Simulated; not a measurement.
**SnPt: equation of state with r2SCAN**

Crystal: SnPt.

```
Pt Sn
1.0
     4.10140    0.00000    0.00000
    -2.05070    3.55192    0.00000
     0.00000    0.00000    5.44050
Pt Sn
2 2
Direct
  0.00000 0.00000 0.50000
  0.00000 0.00000 0.00000
  0.66667 0.33333 0.75000
  0.33333 0.66667 0.25000
```

* Program: an electronic-structure code
* Task: equation of state
* Functional: r2SCAN
* Potentials or basis: all-electron LAPW, scalar-relativistic
* Basis error allowed: 0.002 eV/atom
* k mesh: 8 × 8 × 5
* Occupations: fermi-dirac, width 0.05 eV
* Spin: no spin polarisation

```
Equilibrium volume                        : 20.29 Å³/atom
Bulk modulus at fixed shape and positions : 147 GPa
Pressure derivative of the bulk modulus   : 5.2
```

Energy against volume, from the lowest point:
```
volume (Å³/atom)  energy (meV/atom)
          18.625              74.34
          19.022              41.21
          19.418              18.55
          19.814               5.17
          20.210               0.00
          20.607               2.11
          21.003              10.63
```

All runs of the series together: 110 s on 2 threads of Intel(R) Xeon(R) 6975P-C (Granite Rapids) (shared host).

Caveat: the cell was scaled at fixed shape and fractional positions, which overstates the stiffness of a crystal with free parameters, most of all of layers and chains. The run has no spin-orbit coupling, so splittings on Pt are missing.
